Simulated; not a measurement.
The system is PtS.

```
Pt S
1.0
     3.49446    0.00000    0.00000
     0.00000    3.49446    0.00000
     0.00000    0.00000    6.11629
Pt S
2 2
Direct
  0.00000 0.50000 0.00000
  0.50000 0.00000 0.50000
  0.00000 0.00000 0.25000
  0.00000 0.00000 0.75000
```

The cell comes from a database or a generator and needn't be the stable form of this composition.

- Program: an electronic-structure code
- Task: single point
- Functional: PBE
- Potentials or basis: all-electron LAPW, scalar-relativistic
- Cutoff: 306 eV (chosen from the basis error)
- Basis error allowed: 0.001 eV/atom
- k mesh: 8 × 8 × 5
- Occupations: fermi-dirac, width 0.05 eV
- Spin: no spin polarisation

On this cell: pressure 2.6 GPa; largest force under 0.003 eV/Å; band gap on the k mesh 0.49 eV, direct.

The same run follows on a disturbed copy (atoms moved at random, drawn with an rms of 0.05 Å):

```
Pt S
1.0
     3.49446    0.00000    0.00000
     0.00000    3.49446    0.00000
     0.00000    0.00000    6.11629
Pt S
2 2
Direct
  0.03214 0.51494 0.00349
  0.49434 0.00818 0.50058
  0.00116 0.98373 0.25255
  0.98112 0.99558 0.75215
```

**Question.** What changes?

**Answer.** The energy moves by +50.7 meV/atom; pressure 3.1 GPa; largest force 2.122 eV/Å; band gap on the k mesh 0.47 eV, direct.

Forces in eV/Å, atoms in the order of the input:
```
Pt  -1.004 -1.850 -0.270
Pt  -0.573 -0.679  0.166
S    0.380  1.520  0.092
S    1.197  1.010  0.012
```

Stress tensor (GPa, compression positive):
```
 2.68 -0.46  2.30
-0.46  3.25  1.49
 2.30  1.49  3.47
```

Caveats: spin-orbit coupling is left out, which moves the levels of the heavy elements; an odd mesh through Γ misses points on the zone boundary, where band edges often lie.

The runs don't all hold the same shells in valence.

Run times: of two timed runs behind this (PBE single point; inputs of 4 atoms), the shorter took 32 s of wall time and the longer 4.8 min, on 2 threads of Arm Neoverse V2. Launch command: `dft run input.yaml --threads 2 --pin off --max-ram 6144MiB --backend cpu --events-out ev --progress --plain --runs-dir out`. The hosts were shared with other jobs. The program was a development build.
